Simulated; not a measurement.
The system is ZnSnSb2.

```
Sb Sn Zn
1.0
    -3.15618    3.15618    6.34308
     3.15618   -3.15618    6.34308
     3.15618    3.15618   -6.34308
Sb Sn Zn
4 2 2
Direct
  0.09918 0.12500 0.47418
  0.87500 0.34918 0.97418
  0.37500 0.90082 0.02582
  0.65082 0.62500 0.52582
  0.25000 0.75000 0.50000
  0.50000 0.50000 0.00000
  0.75000 0.25000 0.50000
  0.00000 0.00000 0.00000
```

The cell comes from a database or a generator and needn't be the stable form of this composition.

| Property | Result |
| --- | --- |
| Program | unnamed code |
| Task | single point |
| Functional | PBEsol |
| Potentials or basis | built-in PAW |
| Cutoff | 420 eV (not typed: the program's choice for these potentials) |
| k mesh | 6 × 6 × 6 |
| Occupations | fermi-dirac, width 0.05 eV |
| Spin | no spin polarisation |

On this cell: pressure -0.8 GPa; largest force 0.074 eV/Å; band gap on the k mesh none (metal or under the smearing width).

The same run follows on a disturbed copy (atoms moved at random, drawn with an rms of 0.05 Å):

```
Sb Sn Zn
1.0
    -3.15618    3.15618    6.34308
     3.15618   -3.15618    6.34308
     3.15618    3.15618   -6.34308
Sb Sn Zn
4 2 2
Cartesian
  1.5866 1.4419 -1.5992
  1.4331 4.7150 1.5566
  1.7165 -1.5436 7.9019
  1.5582 1.7832 4.7667
  3.1222 0.0147 3.1539
  0.0265 -0.0226 6.3797
  0.0064 3.1453 3.1448
  0.0213 0.0306 0.0203
```

Task: What changes?

Result: The energy (extrapolated to zero smearing) moves by +6.4 meV/atom; pressure -0.7 GPa; largest force 0.752 eV/Å; band gap on the k mesh 0.04 eV, direct.

Forces in eV/Å, atoms in the order of the input:
```
Sb  -0.005 -0.091 -0.041
Sb  -0.228  0.098  0.133
Sb   0.387 -0.429  0.391
Sb   0.104 -0.140  0.067
Sn   0.091  0.096  0.151
Sn  -0.238  0.361 -0.614
Zn  -0.087  0.133  0.065
Zn  -0.024 -0.028 -0.150
```

Stress tensor (GPa, compression positive):
```
-0.56 -0.40  0.39
-0.40 -0.78 -0.14
 0.39 -0.14 -0.75
```

Caveats: the PAW data sets come from PBE, with cores solved anew for the run's functional, which leaves a small shift of forces and pressure; spin-orbit coupling is left out, which moves the levels of the heavy elements (some runs).

A k mesh can miss the band edges.

Time and hardware: of two timed runs behind this (PBEsol single point; inputs of 8 atoms), the shorter took 22 s of wall time and the longer 61 s, on 4 threads of Arm Neoverse V2. Launch command: `dft run input.yaml --threads 4 --pin off --max-ram 11264MiB --backend cpu --events-out ev --progress --plain --runs-dir out`. The hosts were shared, so the times are rough. The program was a development build.
